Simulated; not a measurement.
All numbers below come from DFT PBE, scalar-relativistic, plane waves, PAW. Settings: cutoff 420 eV, Γ-centred meshes spaced at most about 0.3 Å⁻¹, and about 0.25 Å⁻¹ or finer for metals (2π included), Gaussian smearing. No spin polarisation.

These are static total energies at zero pressure.

Question: Order these relaxed structures of Li₂SiS₃ by energy, lowest first, with the energy over the lowest of them.
A.

```
Li Si S
1.0
     3.44651    0.00000    0.00000
    -1.72325    2.98476    0.00000
     0.00000    0.00000    9.86239
Li Si S
2 1 3
Direct
  0.66667 0.33333 0.12178
  0.33333 0.66667 0.87822
  0.00000 0.00000 0.50000
  0.00000 0.00000 0.00000
  0.33333 0.66667 0.36815
  0.66667 0.33333 0.63185
```

B.

```
Li Si S
1.0
     5.83901   -3.40200    0.00000
     5.83901    3.40200    0.00000
     0.00000    0.00000    6.01570
Li Si S
4 2 6
Cartesian
  3.9091 -1.0482 5.9546
  7.7689 1.0482 2.9468
  3.9091 1.0482 2.9468
  7.7689 -1.0482 5.9546
  5.8390 2.2851 0.0227
  5.8390 -2.2851 3.0305
  4.0649 -1.3114 3.5495
  7.6131 1.3114 0.5416
  4.0649 1.3114 0.5416
  7.6131 -1.3114 3.5495
  5.8390 2.4519 3.7999
  5.8390 -2.4519 0.7920
```

Answer: B (0 meV/atom), A (277 meV/atom). Forms: B Cmc2_1; A P-3m1. Counting S atoms around Li and Si (those within 1.25 times the shortest such distance or 1.15 times the sum of covalent radii): B has Li 4, Si 4; A has Li 3, Si 6. Origin: A, invented; B, reached from a Materials Project cell.

Weakly bound directions are ill-defined at this level, which has no dispersion term (P-3m1), and this can change margins and order among such cells. Cells relaxed within their symmetry can be saddle points. Some types were kept out of the candidates beforehand, so the set may lack a known form.
